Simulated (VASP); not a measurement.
# Cd2S (P3m1) in VASP: further runs

The runs below take Cd2S through single point, with PBEsol, PBE.

Program: VASP 6.6.1. These are calculated values, not measurements. Logs are shortened: lines on timing, memory, paths and dates and some standing lists are left out, and cuts for length are marked.

### Step 1. Starting point

Symmetry: P3m1, No. 156, trigonal system. The conventional cell has a = 3.963 Å, b = 3.963 Å, c = 5.809 Å, α = 90.00°, β = 90.00°, γ = 120.00°. Cd (site symmetry 3m) has 1 S at 2.52 Å as nearest neighbours. Cd (site symmetry 3m) has 3 S at 2.60 Å as nearest neighbours. Around S (site symmetry 3m) lie 4 Cd at 2.52 to 2.60 Å.

The cell comes from a database or a generator and needn't be the stable form of this composition.

### Step 2. Single point, PBEsol

Input file INCAR:

```
SYSTEM = Cd2S
ALGO     = Normal         ! electronic algorithm
EDIFF    = 1E-7           ! SCF threshold, eV
ENCUT    = 520            ! plane-wave cutoff, eV
GGA      = PS             ! functional
ISIF     = 2              ! what is computed and relaxed
ISMEAR   = -1             ! smearing method
LASPH    = .True.         ! aspherical terms in the spheres
LCHARG   = .False.        ! write CHGCAR
LREAL    = .False.        ! projectors in reciprocal space
LWAVE    = .False.        ! write WAVECAR
NBANDS   = 22             ! bands
NELM     = 100            ! most SCF steps
PREC     = Accurate       ! precision mode
SIGMA    = 0.05           ! smearing width, eV
```

Input file KPOINTS:

```
k-points
0
Gamma
  8 8 5
  0 0 0
```

Input file POSCAR:

```
Cd2S
1.0
    3.9626700490      0.0000000000      0.0000000000
   -1.9813350245      3.4317729293      0.0000000000
    0.0000000000      0.0000000000      5.8091920000
Cd S
2 1
Direct
    0.3333333333      0.6666666667      0.9327170000
    0.6666666667      0.3333333333      0.5787350000
    0.3333333333      0.6666666667      0.3657050000
```

Potentials or basis: VASP PAW PBE potentials, release 64 (Cd, S).

Command:

```sh
$ cat potpaw_PBE.64/Cd/POTCAR potpaw_PBE.64/S/POTCAR > POTCAR
$ mpirun -np 1 vasp_std > vasp.out
```

OUTCAR:

```text
SYSTEM = Cd2S
   EDIFF = 1E-7
   ENCUT = 520
   GGA = PS
   ISIF = 2
   ISMEAR = -1
   LASPH = .True.
   LREAL = .False.
   NELM = 100
   PREC = Accurate

 ion  position               nearest neighbor table
   1  0.333  0.667  0.933-   3 2.52   2 3.08   2 3.08   2 3.08
   2  0.667  0.333  0.579-   3 2.60   3 2.60   3 2.60   1 3.08   1 3.08   1 3.08
   3  0.333  0.667  0.366-   1 2.52   2 2.60   2 2.60   2 2.60

  LATTYP: Found a hexagonal cell.
 ALAT       =     3.9626700490
 C/A-ratio  =     1.4659792332

  Lattice vectors:

 A1 = (   3.9626700490,   0.0000000000,   0.0000000000)
 A2 = (  -1.9813350245,   3.4317729293,   0.0000000000)
 A3 = (   0.0000000000,   0.0000000000,   5.8091920000)

Analysis of symmetry for initial positions (statically):
=====================================================================
 Subroutine PRICEL returns:
 Original cell was already a primitive cell.

 Routine SETGRP: Setting up the symmetry group for a
 hexagonal supercell.

 Subroutine GETGRP returns: Found  6 space group operations
 (whereof  6 operations were pure point group operations)
 out of a pool of 24 trial point group operations.

The static configuration has the point symmetry C_3v.

Analysis of symmetry for dynamics (positions and initial velocities):
=====================================================================
 Subroutine PRICEL returns:
 Original cell was already a primitive cell.

 Routine SETGRP: Setting up the symmetry group for a
 hexagonal supercell.

 Subroutine GETGRP returns: Found  6 space group operations
 (whereof  6 operations were pure point group operations)
 out of a pool of 24 trial point group operations.

The dynamic configuration has the point symmetry C_3v.

 Subroutine INISYM returns: Found  6 space group operations
 (whereof  6 operations are pure point group operations),
 and found     1 'primitive' translations

----------------------------------------------------------------------------------------

                                     Primitive cell

  volume of cell :      78.9991

  direct lattice vectors                    reciprocal lattice vectors
     3.962670049  0.000000000  0.000000000     0.252355101  0.145697285  0.000000000
    -1.981335025  3.431772929  0.000000000     0.000000000  0.291394571  0.000000000
     0.000000000  0.000000000  5.809192000     0.000000000  0.000000000  0.172140979

  length of vectors
     3.962670049  3.962670049  5.809192000     0.291394571  0.291394571  0.172140979

  position of ions in fractional coordinates (direct lattice)
[... 81 lines left out ...]
   EDIFF  = 0.1E-06   stopping-criterion for ELM
   LREAL  =      F    real-space projection
   EDIFFG = 0.1E-05   stopping-criterion for IOM
   NSW    =      0    number of steps for IOM
   IBRION =     -1    ionic relax: 0-MD 1-quasi-New 2-CG
   NFREE  =      0    steps in history (QN), initial steepest desc. (CG)
   ISIF   =      2    stress and relaxation
   ISYM   =      2    0-nonsym 1-usesym 2-fastsym
   POTIM  = 0.5000    time-step for ionic-motion
   TEBEG  =    0.0;   TEEND  =   0.0 temperature during run
   PSTRESS=    0.0 pullay stress
   NELECT =      30.0000    total number of electrons
   NUPDOWN=      -1.0000    fix difference up-down
   EMIN   =  10.00;   EMAX   =-10.00  energy-range for DOS
   EFERMI =   0.00;   METHOD = LEGACY
   ISMEAR =    -1;   SIGMA  =   0.05  broadening in eV -4-tet -1-fermi 0-gaus
   EFERMI_NEDOS =   21; number of points for ismear=-14 and -15
   IALGO  =     38    algorithm
   IMIX   =      4    mixing-type and parameters
     AMIX     =   0.40;   BMIX     =  1.00
     AMIX_MAG =   1.60;   BMIX_MAG =  1.00
  volume/ion in A,a.u.               =      26.33       177.70
  Fermi-wavevector in a.u.,A,eV,Ry     =   1.185517  2.240303 19.122322  1.405451
  Thomas-Fermi vector in A             =   2.321709
   LORBIT       =      0    0 simple, 1 ext, 2 COOP (PROOUT), +10 PAW based schemes
   GGA     = PS    functional components
   LHFCALC =     F    Hartree Fock is set to
   AEXX    =    0.0000 exact exchange contribution
   IVDW    =     0    specifies the selected vdW correction
   LEPSILON=     F    determine dielectric tensor
   LRPA    =     F    only Hartree local field effects (RPA)
 non-spin polarized calculation
  energy-cutoff  :      520.00
  volume of cell :       79.00
 maximum number of plane-waves:      2170
 NGX is ok and might be reduce to    30
   NGX = 15   NGY = 15   NGZ = 21

 number of electron      29.9999999 magnetization

 Free energy of the ion-electron system (eV)
  ---------------------------------------------------
  ext. energy  EPLUGINS =         0.00000000
  ---------------------------------------------------
  free energy    TOTEN  =        -7.26370415 eV

  energy without entropy =       -7.26196848  energy(sigma->0) =       -7.26283631

 E-fermi :   1.3151     XC(G=0):  -9.4941

 val. band max:        1.1838559548   @ k =   0.3750   0.2500   0.2000
 cond. band min:       1.4069455341   @ k =   0.5000  -0.0000   0.2000
 fundamental gap:      0.2230895793
 Fermi energy:         1.3150685811

 k-point     1 :       0.0000    0.0000    0.0000
  band No.  band energies     occupation
      1     -11.4071      2.00000
      2      -7.0949      2.00000
      3      -7.0949      2.00000
      4      -7.0084      2.00000
      5      -7.0084      2.00000
      6      -6.9227      2.00000
[... 589 lines left out ...]
     21       8.7596      0.00000
     22       9.6304      0.00000

 [... further k-points ...]

------------------------ aborting loop because EDIFF is reached ----------------------------------------

  FORCE on cell =-STRESS in cart. coord.  units (eV):
  Direction    XX          YY          ZZ          XY          YZ          ZX
  --------------------------------------------------------------------------------------
  -------------------------------------------------------------------------------------
  Total       -1.2324300     -1.2324300     -1.5763762      0.0000000      0.0000000      0.0000000
  in kB      -24.9948566    -24.9948566    -31.9704134      0.0000000      0.0000000      0.0000000
  external PRESSURE =     -27.3200422 kB  Pullay stress =       0.0000000 kB

 VOLUME and BASIS-vectors are now :
 -----------------------------------------------------------------------------
  energy-cutoff  :      520.00
  volume of cell :       79.00
      direct lattice vectors                 reciprocal lattice vectors
     3.962670049  0.000000000  0.000000000     0.252355101  0.145697285  0.000000000
    -1.981335025  3.431772929  0.000000000     0.000000000  0.291394571  0.000000000
     0.000000000  0.000000000  5.809192000     0.000000000  0.000000000  0.172140979

 POSITION                                       TOTAL-FORCE (eV/Angst)
 -----------------------------------------------------------------------------------
     -0.00000      2.28785      5.41833        -0.000000      0.000000      0.007162
      1.98134      1.14392      3.36198         0.000000     -0.000000     -0.119098
     -0.00000      2.28785      2.12445        -0.000000     -0.000000      0.111936
 -----------------------------------------------------------------------------------
    total drift:                                0.000000     -0.000000     -0.000631

  FREE ENERGIE OF THE ION-ELECTRON SYSTEM (eV)
  ---------------------------------------------------
  free  energy   TOTEN  =        -7.2637041469 eV

  energy  without entropy=       -7.2619684825  energy(sigma->0) =       -7.26283631
```

Wall time 41 s (1 thread of Intel Xeon 6975P-C (Granite Rapids), shared host); peak memory 0.22 GiB.

Results:

```
Free energy            : -7.2637 eV
Pressure               : -2.7 GPa
Largest force          : 0.119 eV/Å
Band gap on the k mesh : 0.22 eV, indirect (least direct gap 0.56 eV)
```

Forces in eV/Å, atoms in the order of the input:
```
Cd   0.000  0.000  0.007
Cd   0.000  0.000 -0.119
S    0.000  0.000  0.112
```

Caveat: the PAW data sets were made with another functional, which shifts forces and pressure a little; an odd mesh through Γ misses points on the zone boundary, where band edges often lie. Expect the measured gap to be larger: semilocal functionals such as PBEsol lack the derivative discontinuity.

### Step 3. Single point, PBEsol (atoms moved at random, drawn with an rms of 0.05 Å)

INCAR is that of step 2.

KPOINTS is that of step 2.

Input file POSCAR:

```
Cd2S
1.0
    3.9626700490      0.0000000000      0.0000000000
   -1.9813350245      3.4317729293      0.0000000000
    0.0000000000      0.0000000000      5.8091920000
Cd S
2 1
Direct
    0.3259980000      0.6588130000      0.9341010000
    0.6845870000      0.3509070000      0.5721140000
    0.3188960000      0.6570270000      0.3586720000
```

Potentials or basis: VASP PAW PBE potentials, release 64 (Cd, S).

Command:

```sh
$ cat potpaw_PBE.64/Cd/POTCAR potpaw_PBE.64/S/POTCAR > POTCAR
$ mpirun -np 1 vasp_std > vasp.out
```

OUTCAR:

```text
SYSTEM = Cd2S
   EDIFF = 1E-7
   ENCUT = 520
   GGA = PS
   ISIF = 2
   ISMEAR = -1
   LASPH = .True.
   LREAL = .False.
   NELM = 100
   PREC = Accurate

 ion  position               nearest neighbor table
   1  0.326  0.659  0.934-   3 2.47   2 3.04   2 3.11   2 3.17
   2  0.685  0.351  0.572-   3 2.51   3 2.62   3 2.69   1 3.04   1 3.11   1 3.17
   3  0.319  0.657  0.359-   1 2.47   2 2.51   2 2.62   2 2.69

  LATTYP: Found a hexagonal cell.
 ALAT       =     3.9626700490
 C/A-ratio  =     1.4659792332

  Lattice vectors:

[... 791 lines left out ...]

  FORCE on cell =-STRESS in cart. coord.  units (eV):
  Direction    XX          YY          ZZ          XY          YZ          ZX
  --------------------------------------------------------------------------------------
  -------------------------------------------------------------------------------------
  Total       -0.8716789     -1.5275519     -0.9895076      0.3246405     -0.2785292     -0.2932740
  in kB      -17.6784802    -30.9802104    -20.0681596      6.5840197     -5.6488383     -5.9478777
  external PRESSURE =     -22.9089501 kB  Pullay stress =       0.0000000 kB

 VOLUME and BASIS-vectors are now :
 -----------------------------------------------------------------------------
  energy-cutoff  :      520.00
  volume of cell :       79.00
      direct lattice vectors                 reciprocal lattice vectors
     3.962670049  0.000000000  0.000000000     0.252355101  0.145697285  0.000000000
    -1.981335025  3.431772929  0.000000000     0.000000000  0.291394571  0.000000000
     0.000000000  0.000000000  5.809192000     0.000000000  0.000000000  0.172140979

 POSITION                                       TOTAL-FORCE (eV/Angst)
 -----------------------------------------------------------------------------------
     -0.01351      2.26090      5.42637         0.009208     -0.001000     -0.289927
      2.01753      1.20423      3.32352        -0.337399     -0.307879      0.021353
     -0.03811      2.25477      2.08359         0.328191      0.308879      0.268574
 -----------------------------------------------------------------------------------
    total drift:                                0.000179      0.000004     -0.000906

  FREE ENERGIE OF THE ION-ELECTRON SYSTEM (eV)
  ---------------------------------------------------
  free  energy   TOTEN  =        -7.2306143318 eV

  energy  without entropy=       -7.2287926812  energy(sigma->0) =       -7.22970351
```

stdout:

```text
POSCAR found type information on POSCAR CdS
 POSCAR found :  2 types and       3 ions
 scaLAPACK will be used
 -----------------------------------------------------------------------------
|                                                                             |
|                                                                             |
|     You enforced a specific xc type in the INCAR file but a different       |
|     I HOPE YOU KNOW WHAT YOU ARE DOING!                                     |
|                                                                             |
 -----------------------------------------------------------------------------

 LDA part: xc-table for (Slater+PW92), standard interpolation
 POSCAR, INCAR and KPOINTS ok, starting setup
 FFT: planning ... GRIDC
 FFT: planning ... GRID_SOFT
 FFT: planning ... GRID
 WAVECAR not read
 entering main loop
```

It took 2.5 min on 1 thread of Intel Xeon 6975P-C (Granite Rapids), shared host; peak memory 0.38 GiB.

Results:

* Free energy: -7.2306 eV
* Pressure: -2.3 GPa
* Largest force: 0.525 eV/Å
* Band gap on the k mesh: 0.13 eV, indirect (least direct gap 0.46 eV)

Forces in eV/Å, atoms in the order of the input:
```
Cd   0.009 -0.001 -0.290
Cd  -0.337 -0.308  0.021
S    0.328  0.309  0.269
```

Stress tensor (GPa, compression positive):
```
-1.77  0.66 -0.59
 0.66 -3.10 -0.56
-0.59 -0.56 -2.01
```

Levels at points of the mesh, in eV from the valence-band top:
| k point | band 13 | band 14 | band 15 | band 16 | band 17 | band 18 |
| --- | --- | --- | --- | --- | --- | --- |
| (0.00, 0.00, 0.00) | -3.80 | -0.82 | -0.68 | 3.10 | 5.00 | 6.63 |
| (0.50, 0.00, 0.00) | -3.07 | -1.62 | -1.16 | 0.49 | 2.99 | 4.71 |
| (0.00, 0.50, 0.00) | -3.05 | -1.63 | -1.33 | 0.68 | 3.02 | 4.47 |
| (0.50, 0.50, 0.00) | -3.06 | -1.61 | -1.25 | 0.59 | 3.01 | 4.52 |

Caveat: the PAW data sets were made with another functional, which shifts forces and pressure a little; an odd mesh through Γ misses points on the zone boundary, where band edges often lie.

[end of part 1 of 2]
